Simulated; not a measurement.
Te2Pd (Merenskyite), 3 atoms in the cell. It takes space group P-3m1 (No. 164, trigonal). Conventional cell: a = 4.037 Å, b = 4.037 Å, c = 5.126 Å, α = 90.00°, β = 90.00°, γ = 120.00°. Te (site symmetry 3m) is surrounded by 3 Pd at 2.66 Å. Around Pd (site symmetry -3m) lie 6 Te at 2.66 Å. 

| Property | Result |
| --- | --- |
| Program | unnamed code |
| Task | relaxation of cell and atoms |
| Functional | PBEsol |
| Potentials or basis | all-electron LAPW, scalar-relativistic |
| Basis error allowed | 0.002 eV/atom |
| k mesh | 8 × 8 × 5 |
| Occupations | fermi-dirac, width 0.05 eV |
| Spin | no spin polarisation |
| Target pressure | 5 GPa |

Potentials or basis: all-electron LAPW, scalar-relativistic.

Run with:

```bash
$ dft run input.yaml --threads 2 --pin off --max-ram 8192MiB --backend cpu --events-out ev --progress --plain --runs-dir out
```

Hardware: 2 threads of Intel(R) Xeon(R) Processor @ 2.50GHz (Skylake/Cascade Lake), with other jobs on the host.

Task: How long does it take, and how much memory?

Result: Wall time 2.2 min on 2 threads of Intel(R) Xeon(R) Processor @ 2.50GHz (Skylake/Cascade Lake) (shared host), peak memory 0.54 GiB. Counts: scf iterations 35, plane waves 793, k points 40, bands 46, ion steps 7.
